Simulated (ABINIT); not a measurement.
The system is YSi.

```
Y Si
1.0
     2.14330   -5.28377    0.00000
     2.14330    5.28377    0.00000
     0.00000    0.00000    3.83365
Y Si
2 2
Direct
  0.85937 0.14063 0.25000
  0.14063 0.85937 0.75000
  0.57552 0.42448 0.25000
  0.42448 0.57552 0.75000
```

The cell is a database's computed one.

Base run:

| Item | Value |
| --- | --- |
| Program | ABINIT 10.8.3 (patched build) |
| Functional | PW91 |
| Potentials or basis | JTH PAW PBE v2.0 |
| Cutoff | 435 eV |
| k mesh | 7 × 7 × 7 |
| Occupations | fermi-dirac, width 0.05 eV |
| Spin | no spin polarisation |

Its results: band gap on the k mesh none (metal or under the smearing width); pressure -0.1 GPa; largest force 0.081 eV/Å.

The run is repeated on the same cell with these changes: functional from PW91 to BLYP. What comes out?

Band gap on the k mesh none (metal or under the smearing width); pressure 3.4 GPa; largest force 0.224 eV/Å.

BLYP binds less tightly than PW91, so the same cell stands under more pressure.

Caveats: the PAW data sets were made with another functional, which shifts forces and pressure a little.

Wall times with 4 atoms in the input: PW91 band structure, 8.6 min; BLYP band structure, 9.2 min. They ran on one thread of Arm Neoverse V1. Launch command: `abinit run.abi > log 2>&1`. This isn't a like-for-like benchmark. The hosts were shared with other jobs.
